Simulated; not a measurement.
# How TiH2 converges under different mixers and occupations

System: TiH2, an experimental structure (space group I4/mmm); the cell holds 3 atoms. Source: COD entry 2310984; the sample's temperature and pressure aren't taken into account, and it need not be the stable phase.

```yaml
crystal:
  lattice:
    - [-1.59650, 1.59650, 2.13350]
    - [1.59650, -1.59650, 2.13350]
    - [1.59650, 1.59650, -2.13350]
  atoms:
    - { symbol: H, position: [0.75000, 0.25000, 0.50000] }
    - { symbol: H, position: [0.25000, 0.75000, 0.50000] }
    - { symbol: Ti, position: [0.00000, 0.00000, 0.00000] }
```

Atoms are numbered from 1 in the order listed.

Computed with an electronic-structure code, DFT, LDA, PAW, plane waves, scalar-relativistic.

* Plane-wave cutoff: 420 eV
* k-point mesh: 9×9×11 (Γ-centred)
* Occupations: Fermi–Dirac smearing, 0.1 eV
* Valence electrons: 14
* Spin: off

The starting density is a sum of atomic densities corrected by a trained network, so it is already close to self-consistency.

The mesh has less symmetry than the lattice, which lowers the symmetry of the run.

The run was started with:
```sh
dft run input.yaml --threads 2 --pin off --max-ram 5120MiB --backend cpu --events-out ev --progress --plain --runs-dir out
```

Machine: 2 threads of Arm Neoverse V1, on a shared host.

Each row changes the named settings. The search for lower states is off throughout, and rows that name a mixer don't switch to direct minimisation unless they say so. “A, then B” is a new run with the settings A changed by B. Counts include iterations that the program adds to test a close or to solve more bands, and some failed runs stop two short of their limit.

```csv
settings,iteration limit,outcome,wall time (s),result against the default run
default SCF settings,default,converged in 6 iterations,2.7,reference
"Broyden, β 0.5, preconditioner Kerker scaled by the density of states",60,converged in 8 iterations,2.3,the same free energy
"Anderson, β 0.5, backtracking line search",60,converged in 5 iterations,1.9,the same free energy
"one k-point (Gamma), no switch to direct minimisation",60,converged in 15 iterations,0.34,"free energy shifted by +2044 meV/atom, pressure 49.8 GPa against -8.7"
"Fermi–Dirac width 0.001 eV, no switch to direct minimisation",60,converged in 6 iterations,2,"free energy shifted by +7.6 meV/atom, zero-width estimate shifted by -0.1 meV/atom, pressure -9.0 GPa against -8.7"
tetrahedron occupations,60,converged in 6 iterations,1.9,"free energy shifted by +8.0 meV/atom, zero-width estimate shifted by +0.3 meV/atom, forces change by up to 0.001 eV/Å, pressure -9.0 GPa against -8.7"
"Broyden, β 1.0, history 2, no preconditioner",60,converged in 6 iterations,2,the same free energy
fixed occupations,60,converged in 6 iterations,2.4,"free energy shifted by +11.4 meV/atom, zero-width estimate shifted by +3.7 meV/atom, but the bands overlap, so whole fillings don't suit this cell, forces change by up to 0.002 eV/Å, pressure -8.9 GPa against -8.7"
cutoff 120 eV,60,converged in 8 iterations,1,"free energy shifted by +18173 meV/atom, so these numbers say nothing of the material, forces change by up to 0.002 eV/Å, pressure -19.1 GPa against -8.7"
"Fermi–Dirac smearing, width 1.2 eV",60,converged in 6 iterations,2.2,"free energy shifted by -868 meV/atom, zero-width estimate shifted by -88.2 meV/atom, so these numbers say nothing of the material, pressure 9.9 GPa against -8.7"
iteration limit 10,10,converged in 6 iterations,1.9,the same free energy
```

With the default settings (MSR1 mixing, preconditioner none) the run converges, with no gap on the k-mesh. At the default threshold and band count the same state takes 5 iterations at best (“Anderson, β 0.5, backtracking line search”) and 8 at worst (“Broyden, β 0.5, preconditioner Kerker scaled by the density of states”). All runs converged.
